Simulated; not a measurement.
A plane-wave DFT run (scalar-relativistic PAW potentials unless the input names others): input and command.

```yaml
crystal:
  lattice:
    - [2.2325541306, 2.2325541306, 0.0]
    - [-2.2325541306, 2.2325541306, 0.0]
    - [0.0, 0.0, 4.4651082612]
  atoms:
    - { symbol: Ti, position: [0.0, 0.0, 0.0] }
    - { symbol: Ti, position: [0.5, 0.5, 0.5] }
    - { symbol: C, position: [0.5, 0.5, 0.0] }
    - { symbol: C, position: [0.0, 0.0, 0.5] }
basis:
  ecutwfc: 420
kpoints:
  mp_grid: { grid: [18, 18, 12] }
hamiltonian:
  xc: pbesol
scf:
  occupations: { method: gaussian, width: 0.1 }
  mixing: { algorithm: broyden, beta: 1.5, ndim: 1, preconditioner: none }
  max_iter: 100
output:
  forces: true
  eigenvalues: true
  stress: true
```

```bash
dft run input.yaml --threads 1 --pin off --max-ram 2560MiB --backend cpu --events-out ev --progress --plain --runs-dir out
```

Will this input run?

The program refuses it, because of mixing far too strong (scf.mixing: not typed → {"algorithm": "broyden", "beta": 1.5, "ndim": 1, "preconditioner": "none"}). Without that key it is accepted.

Abridged log:
```
Error: invalid value for `scf.mixing.beta`: must be finite and in (0, 1]; got 1.5
```